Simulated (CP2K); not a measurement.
# FeO (Wuestite) under changes of volume

One of the cells (10.013 Å³/atom); the others are scaled copies at fixed shape and fractional positions:

```
CELL_PARAMETERS angstrom
3.04820 0.00000 0.00000
1.52410 2.63982 0.00000
1.52410 0.87994 2.48884
ATOMIC_POSITIONS crystal
Fe 0.00000 0.00000 0.00000
O 0.50000 0.50000 0.50000
```

- Program: CP2K 2026.2
- Functional: LDA
- Potentials or basis: GTH_POTENTIALS Fe GTH-PADE-q16, O GTH-PADE-q6; TZVP-MOLOPT-PBE-GTH basis
- Density cutoff: 8163 eV
- k mesh: 11 × 11 × 11
- Occupations: fermi-dirac, width 0.0259 eV
- Spin: collinear spin, ferromagnetic start
- Starting moments: [3.0, 0.0] μB

```tsv
volume (Å³/atom)	energy over the lowest point (meV/atom)	pressure (GPa)
9.413	0.00	-3.7
9.613	7.40	-8.0
9.813	19.91	-11.9
10.013	36.92	-15.3
10.214	57.96	-18.3
10.414	82.57	-21.0
10.614	?	?
```

Task: What does the run at 10.614 Å³/atom give?

Result: Energy over the lowest point 110.35 meV/atom; pressure -23.4 GPa.

Worked out: A Birch-Murnaghan fit of order 3 (a polynomial in V^(-2/3)) to the other rows has its minimum at 9.26 Å³/atom, just outside them, with B0 = V·E''(V) = 231 GPa and B' = 4.4. It gives 110.28 meV/atom at 10.614 Å³/atom, against the run's 110.35, and -dE/dV = -23.4 GPa, against -23.4.

Energies are extrapolated to zero smearing.

Caveats: the basis of atomic orbitals isn't converged, which shifts pressures, moduli and gaps; a cell with one magnetic atom can't hold antiferromagnetic order, which such compounds often take.

Cost: 7 timed runs behind this (LDA single point; inputs of 2 atoms) needed 89 s to 1.8 min of wall time each (median 98 s), on one thread of Intel Xeon 6975P-C (Granite Rapids). Launch command: `OMP_NUM_THREADS=1 cp2k.psmp -i feo_eos.inp -o feo_eos.out`. The hosts were shared with other jobs.
